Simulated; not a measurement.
Crystal: TiNb.

```xyz
2
Lattice="1.6410 -2.3180 0.0000 1.6410 2.3180 0.0000 0.0000 0.0000 4.6459" Properties=species:S:1:pos:R:3 pbc="T T T"
Nb    0.0000    0.0000    0.0000
Ti    1.6410    0.0000    2.3230
```

The cell comes from a database or a generator and needn't be the stable form of this composition.

Base run:

| Quantity | Value |
| --- | --- |
| Program | unnamed code |
| Functional | LDA |
| Potentials or basis | all-electron LAPW, scalar-relativistic |
| Cutoff | 227 eV |
| Density cutoff | 910 eV |
| Basis error allowed | 0.001 eV/atom |
| k mesh | 10 × 10 × 6 |
| Occupations | fermi-dirac, width 0.05 eV |
| Spin | no spin polarisation |

Its results: pressure -10.0 GPa.

Task: The run is repeated on the same cell with these changes: functional from LDA to r2SCAN. What comes out?

Result: Pressure -1.4 GPa.

Not every run made on this cell is shown here.

Wall times with 2 atoms in the input: LDA band structure, 23 s; r2SCAN band structure, 33 s. They ran on one thread of Intel Xeon Platinum 8488C (Sapphire Rapids). This isn't a like-for-like benchmark. The hosts were shared, and the program was a development build.
